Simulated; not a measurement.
TaN:

```
Ta N
1.0
     2.89829    0.00000    0.00000
    -1.44915    2.50999    0.00000
     0.00000    0.00000    2.84404
Ta N
1 1
Direct
  0.00000 0.00000 0.50000
  0.66667 0.33333 0.00000
```

The cell isn't the ideal one: volume scaled by 0.96.

| Property | Result |
| --- | --- |
| Program | unnamed code |
| Task | relaxation of cell and atoms |
| Functional | r2SCAN |
| Dispersion | D3(BJ)+ATM |
| Potentials or basis | all-electron LAPW, non-relativistic |
| Basis error allowed | 0.002 eV/atom |
| k mesh | 10 × 10 × 9 |
| Occupations | fermi-dirac, width 0.05 eV |
| Spin | no spin polarisation |

At the start: volume 10.34 Å³/atom.

Where does the relaxation end?

Over 6 steps the energy falls by 82.5 meV/atom and the volume is 11.23 Å³/atom (+8.5 %); space group P-6m2 (No. 187, to 0.05 Å).

Step by step:
```tsv
step	energy change (eV)	largest force (eV/Å)	volume (Å³)
1	0.0000	0.0000	20.69
2	-0.1301	0.0000	23.14
3	-0.1618	0.0000	22.60
4	-0.1649	0.0000	22.47
5	-0.1649	0.0000	22.45
6	-0.1649	0.0000	22.45
```

Final structure:
```xyz
2
Lattice="2.9858 0.0000 0.0000 -1.4929 2.5857 0.0000 0.0000 0.0000 2.9084" Properties=species:S:1:pos:R:3 pbc="T T T"
Ta    0.0000    0.0000    1.4542
N     1.4929    0.8619    0.0000
```

Caveat: relativity is left out, which matters for the heavier elements.

Time and hardware: the run behind this (2 atoms in its input) took 69 s of wall time on one thread of Intel Xeon 6975P-C (Granite Rapids), with a peak memory of 0.44 GiB. The command was `dft run input.yaml --threads 1 --pin off --max-ram 2560MiB --backend cpu --events-out ev --progress --plain --runs-dir out`. The host was shared, and the program was a development build.
